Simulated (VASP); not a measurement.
Crystal: SiC (Moissanite 3C).

```xyz
2
Lattice="0.0000 2.1790 2.1790 2.1790 0.0000 2.1790 2.1790 2.1790 0.0000" Properties=species:S:1:pos:R:3 pbc="T T T"
Si    0.0000    0.0000    0.0000
C     3.2685    3.2685    3.2685
```

Base run:

| Item | Value |
| --- | --- |
| Program | VASP 6.6.1 |
| Functional | r2SCAN |
| Potentials or basis | VASP PAW PBE potentials, release 64 (Si, C) |
| Cutoff | 520 eV |
| k mesh | 10 × 10 × 10 |
| Occupations | fermi-dirac, width 0.05 eV |
| Spin | no spin polarisation |

Its results: band gap on the k mesh 1.72 eV, indirect (least direct gap 5.06 eV); pressure -0.4 GPa.

**Question.** The run is repeated on the same cell with these changes: functional from r2SCAN to SCAN. What comes out?

**Answer.** Band gap on the k mesh 1.71 eV, indirect (least direct gap 5.06 eV); pressure -1.0 GPa.

Caveats: the PAW data sets were made with another functional, which shifts forces and pressure a little.

Wall times with 2 atoms in the input: r2SCAN band structure, 62 s; SCAN band structure, 65 s. They ran on one MPI rank of Intel Xeon Platinum 8259CL (Skylake/Cascade Lake). The times give a sense of scale, and aren't a controlled comparison. The hosts were shared with other jobs.
